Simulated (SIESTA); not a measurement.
**TaRu under changes of volume**

One of the cells (16.122 Å³/atom); the others are scaled copies at fixed shape and fractional positions:

```
Ta Ru
1.0
     1.65412   -2.34161    0.00000
     1.65412    2.34161    0.00000
     0.00000    0.00000    4.16242
Ta Ru
1 1
Direct
  0.50000 0.50000 0.50000
  0.00000 0.00000 0.00000
```

The cell comes from a database or a generator and needn't be the stable form of this composition.

| Quantity | Value |
| --- | --- |
| Program | SIESTA 5.4.2 |
| Functional | LDA |
| Potentials or basis | PseudoDojo 0.4 standard (LDA files) |
| Basis | DZP (energy shift 0.003 Ry; two zetas on semicore shells) |
| Grid cutoff | 800 Ry |
| Energy shift | 0.003 Ry |
| k mesh | 10 × 10 × 7 |
| Occupations | fermi-dirac, width 0.05 eV |
| Spin | no spin polarisation |

```tsv
volume (Å³/atom)	energy over the lowest point (meV/atom)	pressure (GPa)
15.155	?	?
15.477	0.00	-2.8
15.800	11.23	-8.1
16.122	32.50	-12.8
16.445	62.76	-17.0
16.767	101.00	-20.7
17.090	146.37	-24.1
```

Q: What does the run at 15.155 Å³/atom give?

A: Energy over the lowest point 0.08 meV/atom; pressure 3.2 GPa.

Worked out: A Birch-Murnaghan fit of order 3 (a polynomial in V^(-2/3)) to the other rows has its minimum at 15.32 Å³/atom, just outside them, with B0 = V·E''(V) = 283 GPa and B' = 4.6 at fixed shape and positions, which overstates the stiffness. It gives 0.13 meV/atom at 15.155 Å³/atom, against the run's 0.08, and -dE/dV = 3.1 GPa, against 3.2.

Energies are extrapolated to zero smearing.

Caveats: short orbitals over semicore shells can move pressures by several GPa; the basis of atomic orbitals isn't converged, which shifts pressures, moduli and gaps.

Time and hardware: 7 timed runs behind this (LDA single point; inputs of 2 atoms) needed 60 to 72 s of wall time each (median 66 s), on one thread of Intel Xeon 6975P-C (Granite Rapids). Launch command of the longest: `siesta TaRu.fdf > TaRu.out 2>&1`. The hosts were shared with other jobs.
